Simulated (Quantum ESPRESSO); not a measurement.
Crystal: MnAu.

```xyz
2
Lattice="3.2078 0.0000 0.0000 0.0000 3.2078 0.0000 0.0000 0.0000 3.2078" Properties=species:S:1:pos:R:3 pbc="T T T"
Au    0.0000    0.0000    0.0000
Mn    1.6039    1.6039    1.6039
```

The cell comes from a database or a generator and needn't be the stable form of this composition.

- Program: Quantum ESPRESSO 7.5
- Task: phonons
- Functional: PBE
- Potentials or basis: GBRV 1.5 PBE
- Cutoff: 612 eV
- Density cutoff: 4898 eV
- k mesh: 8 × 8 × 8
- Occupations: cold, width 0.136 eV
- Spin: collinear spin, ferromagnetic start
- Starting moments: [0.0, 4.0] μB
- Mixing beta: 0.3
- Most SCF iterations: 120
- SCF threshold: 4e-10 Ry

The cell and the atoms were relaxed first, to 16.54 Å³/atom (a = 3.210 Å, b = 3.210 Å, c = 3.210 Å, α = 90.00°, β = 90.00°, γ = 90.00°), and the response was taken there.

Question: Which optical modes does the crystal have at the zone centre, and which show in infrared and Raman spectra?

Answer: The optical modes are T1u. Infrared active: T1u. None is Raman active.

Optical modes at Γ, degenerate ones joined:
```csv
cm⁻¹,components,symmetry,active in
162,3,T1u,IR
```

Caveat: the mesh is thin for the phonons of a metal.

Run time: the PBE phonon run behind this took 11 min on one thread of Arm Neoverse V1. The host was shared with other jobs, which can slow a run.
